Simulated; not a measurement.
**TiCo3: strain energy, fitted**

TiCo3, Pm-3m, a = 3.605 Å. The structure is a COD entry; whether it is the stable form wasn't checked. The program: PBE, PAW, 420 eV, Γ-centred 14×14×14 mesh on 4 atoms, Gaussian smearing 0.10 eV; collinear spin, largest moment 1.1 μB. Series: biaxial strain in the a-b plane, c and atoms relaxed; x is the strain in per cent. y is the free energy over the unstrained cell, V0 = 11.710 Å³/atom.

| x (%) | y (meV/atom) |
| --- | --- |
| -3.0 | ? |
| -2.0 | 7.32 |
| -1.0 | 1.81 |
| 0.0 | 0.00 |
| 1.0 | 1.50 |
| 2.0 | 5.78 |
| 3.0 | 12.19 |

**Question.** Fit y = c2 x² + c3 x³ to the other rows, turn c2 into a modulus, and predict the missing energy.

**Answer.** Least squares on the rows shown. y = 1.6405 x² − 0.095620 x³. In eV per unit strain² c2 is 16.41; M is the biaxial modulus (E = M V0 ε²): 16.41 × 160.2 / (11.710) = 224 GPa. At x = -3.0 the fit asked for gives 17.35 meV/atom. The run gave 16.70 meV/atom, so the fit is 0.65 meV/atom too high, 3.9 % of the span of the series, against an rms of 0.04 meV/atom on the fitted rows. The row lies outside the fitted range. With a term in x⁴ added, a fit to the same known rows predicts 17.41 meV/atom, no real gain.

Cost: 7 runs of about 19 core-minutes in all, on AMD EPYC 9R45 (Zen 5) (shared hosts).